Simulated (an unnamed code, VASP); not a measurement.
## CdS: VASP beside the unnamed code

```
CELL_PARAMETERS angstrom
0.00000 3.01542 3.01542
3.01542 0.00000 3.01542
3.01542 3.01542 0.00000
ATOMIC_POSITIONS crystal
Cd 0.00000 0.00000 0.00000
S 0.75000 0.75000 0.75000
```

Alike in both runs: task single point; functional PBE; k mesh 8 × 8 × 8; occupations gaussian, width 0.02 eV; no spin polarisation.

```csv
,VASP,unnamed code
version,VASP 6.6.1,unnamed code
potentials or method,"VASP PAW PBE potentials, release 64 (Cd, S)","scalar-relativistic, plane waves, PAW"
plane-wave cutoff (eV),520,420
valence electrons in the cell,18,26
```

```csv
,VASP,unnamed code,unnamed code less VASP
gap on the k mesh at the Fermi level (eV),0.92,0.92,0.000
least direct gap on the mesh (eV),0.92,0.92,0.000
pressure (GPa),-2.2,-2.5,-0.23
```

The two sets of potentials don't hold the same shells in valence.

Run times:

- unnamed code: 4.8 s of wall time on 1 thread (processor not recorded), started by `dft run input.yaml --threads 1 --pin off --max-ram 1331MiB --backend cpu --events-out ev --progress --plain --runs-dir out`.

Each time is that of a single run on a host shared with other jobs, which can slow it. A time includes anything else that the run computed. The unnamed code was a development build. These times show the scale of the cost.
